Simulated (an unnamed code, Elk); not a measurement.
Bands of ZrRu

```
Zr Ru
1.0
     3.25000    0.00000    0.00000
     0.00000    3.25000    0.00000
     0.00000    0.00000    3.25000
Zr Ru
1 1
Direct
  0.50000 0.50000 0.50000
  0.00000 0.00000 0.00000
```

Atom numbers follow the list: Zr1, Ru2.

Conventional cell: a = 3.250 Å, b = 3.250 Å, c = 3.250 Å, α = 90.00°, β = 90.00°, γ = 90.00°. Zr (atom 1) is surrounded by 8 Ru at 2.81 Å. Ru (atom 2) has 8 Zr at 2.81 Å as nearest neighbours.

The cell is COD entry 1539013, as deposited and not checked against the literature; nothing was relaxed.

Method: Elk 11.2.3 with local patches, DFT, PBE, all-electron APW+lo, Dirac cores, scalar-relativistic bands.

The runs use a Γ-centred 9×9×9 k mesh, Fermi–Dirac smearing of 0.0816 eV, R·Kmax = 8 on the mean sphere radius, lmax = 10, no spin polarisation; the unnamed code's LAPW agrees with Elk's plain run of this crystal in finding no gap (where the two part, Elk's levels and gaps are left out).

Points in fractions of the reciprocal vectors of this cell: Γ (0, 0, 0), X (0, 0.5, 0), M (0.5, 0.5, 0), R (0.5, 0.5, 0.5). The path runs Γ–X–M–Γ–R–X–R–M. Energies are in eV from the Fermi level; (×n) counts levels within 4 meV of each other, which need not be degenerate by symmetry.

Q: Metal or insulator at this level of theory?

A: No gap opens: metallic or semimetallic.

Q: Tabulate bands 10 to 17, counted from the lowest band of the run, along the path.

A: 
```csv
k (1/Å),point,band 10,band 11,band 12,band 13,band 14,band 15,band 16,band 17
0.00,Γ,-4.77,-4.77,-1.57,-1.57,-1.57,1.85,1.85,4.95
0.16,,-4.71,-4.66,-1.58,-1.58,-1.53,1.69,1.91,4.47
0.32,,-4.50,-4.34,-1.61,-1.61,-1.42,1.25,2.06,3.53
0.48,,-4.18,-3.89,-1.64,-1.64,-1.25,0.60,2.17,2.59
0.64,,-3.76,-3.45,-1.65,-1.65,-1.06,-0.11,1.84,1.84
0.81,,-3.33,-3.19,-1.63,-1.63,-0.91,-0.75,1.34,1.34
0.97,X,-3.20,-3.12,-1.62,-1.62,-1.03,-0.84,1.17,1.17
1.13,,-3.28,-3.07,-1.74,-1.71,-1.17,-0.60,0.85,1.57
1.29,,-3.58,-2.71,-2.05,-1.75,-1.40,0.16,0.63,2.24
1.45,,-3.96,-2.43,-2.29,-2.07,-0.65,0.54,0.99,2.55
1.61,,-4.29,-2.76,-2.71,-1.23,0.32,0.53,1.77,2.51
1.77,,-4.51,-2.98,-2.97,-0.35,0.57,1.23,2.08,2.34
1.93,M,-4.58,-3.06,-3.06,0.11,0.70,1.68,1.68,2.51
2.09,,-4.51,-3.01,-2.94,-0.30,0.39,1.55,1.87,2.37
2.25,,-4.28,-2.89,-2.59,-1.11,-0.37,1.31,1.98,2.08
2.42,,-3.99,-2.68,-2.07,-1.99,-1.20,1.07,1.60,2.10
2.58,,-3.87,-2.82,-2.43,-1.71,-1.50,1.11,1.38,2.04
2.74,,-4.03,-3.55,-2.15,-1.78,-1.14,1.29,1.73,1.96
2.90,,-4.33,-4.14,-1.89,-1.69,-1.18,1.42,1.90,2.75
3.06,,-4.60,-4.54,-1.69,-1.60,-1.40,1.65,1.87,3.91
3.22,,-4.75,-4.75,-1.58,-1.57,-1.55,1.82,1.85,4.80
3.30,Γ,-4.77,-4.77,-1.57,-1.57,-1.57,1.85,1.85,4.95
3.38,,-4.75,-4.75,-1.58,-1.58,-1.55,1.84,1.84,4.76
3.54,,-4.57,-4.57,-1.66,-1.66,-1.37,1.76,1.76,3.63
3.70,,-4.23,-4.23,-1.84,-1.84,-1.17,1.69,1.69,2.42
3.86,,-3.78,-3.78,-2.10,-2.10,-1.36,1.70,1.70,1.98
4.02,,-3.27,-3.27,-2.37,-2.37,-2.07,1.82,1.82,2.58
4.18,,-2.79,-2.79,-2.79,-2.58,-2.58,1.80,1.80,2.83
4.34,,-2.79,-2.79,-2.79,-2.33,-2.33,1.44,1.44,3.24
4.50,,-2.84,-2.84,-2.20,-2.05,-2.05,0.97,0.97,3.89
4.66,,-2.79,-2.79,-1.90,-1.90,-1.83,0.56,0.56,4.59
4.82,,-2.69,-2.69,-1.87,-1.87,-1.78,0.28,0.28,5.14
4.97,R,-2.64,-2.64,-1.87,-1.87,-1.87,0.18,0.18,5.35
5.14,,-2.79,-2.65,-1.99,-1.85,-1.64,0.22,0.32,5.04
5.30,,-3.09,-2.67,-2.26,-1.87,-1.27,0.34,0.65,4.29
5.46,,-3.36,-2.68,-2.55,-1.94,-1.01,0.49,0.99,3.37
5.62,,-3.51,-2.79,-2.65,-2.02,-0.94,0.63,1.24,2.39
5.78,,-3.55,-2.96,-2.56,-2.01,-1.06,0.76,1.34,1.43
5.94,,-3.47,-3.06,-2.37,-1.83,-1.27,0.53,0.87,1.32
6.10,,-3.32,-3.10,-2.08,-1.48,-1.41,-0.27,0.96,1.24
6.26,,-3.21,-3.12,-1.72,-1.60,-0.94,-0.90,1.07,1.17
6.34,X,-3.20,-3.12,-1.62,-1.62,-1.03,-0.84,1.17,1.17
7.71,R,-2.64,-2.64,-1.87,-1.87,-1.87,0.18,0.18,5.35
7.86,,-2.75,-2.75,-2.18,-1.64,-1.64,0.17,0.32,5.01
8.01,,-2.91,-2.91,-2.85,-1.13,-1.13,0.16,0.54,4.29
8.15,,-3.49,-3.01,-3.01,-0.48,-0.48,0.14,0.67,3.59
8.30,,-3.96,-3.05,-3.05,0.13,0.27,0.27,0.71,3.05
8.45,,-4.34,-3.06,-3.06,0.11,0.71,1.03,1.03,2.70
8.60,,-4.55,-3.06,-3.06,0.11,0.70,1.59,1.59,2.53
8.68,M,-4.58,-3.06,-3.06,0.11,0.70,1.68,1.68,2.51
```

Wall-clock with 2 atoms in the input: unnamed code, 49 s on one thread of Intel Xeon Platinum 8488C (Sapphire Rapids). Time covers all that its run computed. The hosts were shared with other jobs. The unnamed code was a development build.
